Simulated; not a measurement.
**Si on a Ga site in GaAs**

Computed with an electronic-structure code, DFT LDA, scalar-relativistic, plane waves, PAW. Run with 420 eV cutoff, 3×3×3 k-mesh, Gaussian smearing of 0.02 eV, collinear spin in charge 0 alone.

Host crystal, relaxed:

```
CELL_PARAMETERS angstrom
0.00000 2.80169 2.80169
2.80169 0.00000 2.80169
2.80169 2.80169 0.00000
ATOMIC_POSITIONS crystal
Ga 0.00000 0.00000 0.00000
As 0.75000 0.75000 0.75000
```

Supercell of 32 atoms, rows in host cell vectors: 1 1 -3; -3 1 1; 1 1 1. Atoms relax at the host's cell from a start displaced at random by 0.06 Å near the defect, so other minima may exist. The cell is small, so energies carry finite-size errors of tenths of an eV. The host's Kohn–Sham gap is 0.49 eV. Charged cells are corrected for image charges with the computed static dielectric tensor (mean 15.8) and aligned with the host's potential at far atoms (alignment terms reach 0.06 eV; the program doubts the alignment in some charges, where it is up to 0.06 eV). No band-filling term is added, and the Fermi level counts from the host's valence band top.

Starting moments were lost in some runs.

Defect: Si on a Ga site set at (0.000, 0.000, 0.000) of the host cell. Before relaxation its nearest neighbours are 4 As at 2.43 Å.

```json
{"charge": "+1", "over the neutral state (eV)": "-0.90", "moment (μB)": "0.00", "largest move (Å)": "0.05", "atoms near the site": "4 As at 2.38 Å"}
{"charge": "0", "over the neutral state (eV)": "0.00", "moment (μB)": "0.00", "largest move (Å)": "0.05", "atoms near the site": "4 As at 2.38 Å"}
```

Among the charges computed the stable one is +1 at the valence band top and stays so across the gap. In charge 0 the extra carrier would gain by moving to a band edge of the host, so it isn't bound in the gap. In charge 0 the cell has partly filled bands: a level of the defect may be part filled, the carrier may sit in the host's bands, or levels may cross between the k points, so transitions that involve it are doubtful.

Cost: 3 runs of about 96 core-minutes in all, on Intel Xeon Processor @ 2.70GHz (shared hosts).